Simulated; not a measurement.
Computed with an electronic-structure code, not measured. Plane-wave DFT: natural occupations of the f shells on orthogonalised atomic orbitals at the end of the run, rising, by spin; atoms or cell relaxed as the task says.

```
cell
1.0
     5.2038    5.2038    5.2038
    -5.2038    5.2038   -5.2038
    -5.2038   -5.2038    5.2038
Pr Mg S
1 15 16
Direct
  0.5000 0.2500 0.2500
  0.5000 0.0000 0.5000
  0.7500 0.0000 0.2500
  0.5000 0.7500 0.7500
  0.7500 0.7500 0.5000
  0.0000 0.7500 0.2500
  0.5000 0.5000 0.0000
  0.7500 0.5000 0.7500
  0.0000 0.5000 0.5000
  0.2500 0.5000 0.2500
  0.7500 0.2500 0.0000
  0.0000 0.2500 0.7500
  0.2500 0.2500 0.5000
  0.0000 0.0000 0.0000
  0.2500 0.0000 0.7500
  0.2500 0.7500 0.0000
  0.5000 0.0000 0.0000
  0.5000 0.7500 0.2500
  0.7500 0.7500 0.0000
  0.5000 0.5000 0.5000
  0.7500 0.5000 0.2500
  0.0000 0.5000 0.0000
  0.5000 0.2500 0.7500
  0.7500 0.2500 0.5000
  0.0000 0.2500 0.2500
  0.2500 0.2500 0.0000
  0.7500 0.0000 0.7500
  0.0000 0.0000 0.5000
  0.2500 0.0000 0.2500
  0.0000 0.7500 0.7500
  0.2500 0.7500 0.5000
  0.2500 0.5000 0.7500
```

Starting moments (μB): Pr 2; others 0.

- cell charge: 0 e
- spin: collinear
- scf start: searched state
- lower state search: off
- functional: r2SCAN
- wave cutoff: 500 eV
- k mesh: 2, 2, 2
- k shift: 0.5, 0.5, 0.5 mesh steps
- gaussian smearing: 0.02 eV
- task: relax atoms

Results:

| shell atom | shell element | shell spin | shell occupation 1 (e) | shell occupation 2 (e) | shell occupation 3 (e) | shell occupation 4 (e) | shell occupation 5 (e) | shell occupation 6 (e) | shell occupation 7 (e) |
| --- | --- | --- | --- | --- | --- | --- | --- | --- | --- |
| 1 | Pr | up | 0 | 0.03 | 0.03 | 0.03 | 0.91 | 0.91 | 0.91 |
| 1 | Pr | down | 0 | 0.01 | 0.01 | 0.01 | 0.03 | 0.03 | 0.03 |

Caveats: 4f shell without a U, which puts 4f levels too near the Fermi level; a carrier lies in a band of the host or at its edge, so the energy may hold band filling; occupations loosely converged; open f or d shells may hold a state above the lowest; the supercell is small; state may not be the lowest; a known weakness of the program can leave open 4f or 5f shells on a higher state.

Timing: 5 timed runs behind this needed 1.2 to 94 s of wall time each (median 4.1 s), on 8 threads of Arm Neoverse V2. Among them: r2SCAN cell relaxation (2 atoms), 1.2 s; r2SCAN single point (32 atoms), 4.1 s; r2SCAN phonon run, 10 s; r2SCAN relaxation (32 atoms), 94 s. Launch command: `dft run input.yaml --threads 8 --pin off --max-ram 16384MiB --backend cpu --events-out ev --progress --plain --runs-dir out`. The times give a sense of scale, and aren't a controlled comparison. The machines were shared with other jobs. The program was a development build.
